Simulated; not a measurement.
**HgTe: the effect of functional**

The system is HgTe.

```
CELL_PARAMETERS angstrom
-3.08568 3.08568 1.57993
3.08568 -3.08568 1.57993
3.08568 3.08568 -1.57993
ATOMIC_POSITIONS crystal
Hg 0.75000 0.25000 0.50000
Te 0.00000 0.00000 0.00000
```

Measurements of this composition are mostly on another form, of space group No. 216.

The cell isn't the ideal one: volume scaled by 1.04.

Alike in all runs:

```yaml
Program: an electronic-structure code
Task: single point
Potentials_or_basis: all-electron LAPW, scalar-relativistic
Cutoff: 201 eV (chosen from the basis error)
Basis_error_allowed: 0.001 eV/atom
k_mesh: 10 × 10 × 10
Occupations: fermi-dirac, width 0.05 eV
Spin: no spin polarisation
```

Task: One run gave: pressure -2.5 GPa. Which functional did it use?
A. PBEsol
B. LDA
C. r2SCAN

Result: C.

```csv
functional,pressure (GPa)
LDA,-6.0
PBEsol,-4.5
r2SCAN,-2.5
```

Time and hardware: 3 timed runs behind this (inputs of 2 atoms) needed 56 to 68 s of wall time each, on one thread of Arm Neoverse V2. The hosts were shared, and the program was a development build.
